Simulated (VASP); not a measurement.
Nb2GaC:

```
Nb Ga C
1.0
     3.14975    0.00000    0.00000
    -1.57487    2.72776    0.00000
     0.00000    0.00000   13.59696
Nb Ga C
4 2 2
Cartesian
  1.5749 0.9093 8.0301
  0.0000 1.8185 5.5669
  0.0000 1.8185 1.2316
  1.5749 0.9093 12.3653
  0.0000 1.8185 10.1977
  1.5749 0.9093 3.3992
  0.0000 0.0000 6.7985
  0.0000 0.0000 0.0000
```

The cell comes from a database or a generator and needn't be the stable form of this composition.

```yaml
Program: VASP 6.6.1
Task: relaxation of cell and atoms
Functional: BEEF-vdW
Potentials_or_basis: VASP PAW PBE potentials, release 64 (Nb_sv, Ga_d, C)
Cutoff: 600 eV
k_mesh: 10 × 10 × 2
Occupations: fermi-dirac, width 0.02 eV
Spin: no spin polarisation
```

At the start: pressure -0.7 GPa; volume 14.60 Å³/atom.

Question: Where does the relaxation end?

Answer: Over 6 steps the energy falls by 2.6 meV/atom and the volume is 14.63 Å³/atom (+0.2 %); space group P6_3/mmc (No. 194, to 0.05 Å).

Step by step:
| step | energy change (eV) | largest force (eV/Å) | pressure (GPa) | volume (Å³) |
| --- | --- | --- | --- | --- |
| 1 | 0.0000 | 0.4642 | -0.72 | 116.82 |
| 2 | -0.0074 | 0.2306 | 2.48 | 115.72 |
| 3 | -0.0145 | 0.0590 | 1.14 | 116.17 |
| 4 | -0.0192 | 0.0591 | -0.51 | 117.43 |
| 5 | -0.0199 | 0.0290 | -0.10 | 117.10 |
| 6 | -0.0205 | 0.0036 | -0.04 | 117.03 |

Final structure:
```cif
data_structure
_symmetry_space_group_name_H-M 'P 1'
_symmetry_Int_Tables_number 1
_cell_length_a 3.1413
_cell_length_b 3.1413
_cell_length_c 13.6941
_cell_angle_alpha 90.000
_cell_angle_beta 90.000
_cell_angle_gamma 120.000
_cell_volume 117.03
loop_
_atom_site_label
_atom_site_type_symbol
_atom_site_fract_x
_atom_site_fract_y
_atom_site_fract_z
_atom_site_occupancy
Nb1 Nb 0.66667 0.33333 0.58914 1
Nb2 Nb 0.33333 0.66667 0.41086 1
Nb3 Nb 0.33333 0.66667 0.08914 1
Nb4 Nb 0.66667 0.33333 0.91086 1
Ga1 Ga 0.33333 0.66667 0.75000 1
Ga2 Ga 0.66667 0.33333 0.25000 1
C1 C 0.00000 0.00000 0.50000 1
C2 C 0.00000 0.00000 0.00000 1
```

Caveat: the PAW data sets were made with another functional, which shifts forces and pressure a little.

Run time: the BEEF-vdW cell relaxation behind this (8 atoms in its input) took 20 min on one MPI rank of Intel Xeon 6975P-C (Granite Rapids). Launch command: `mpirun -np 1 vasp_std > vasp.out`. The host was shared, so the time is rough.
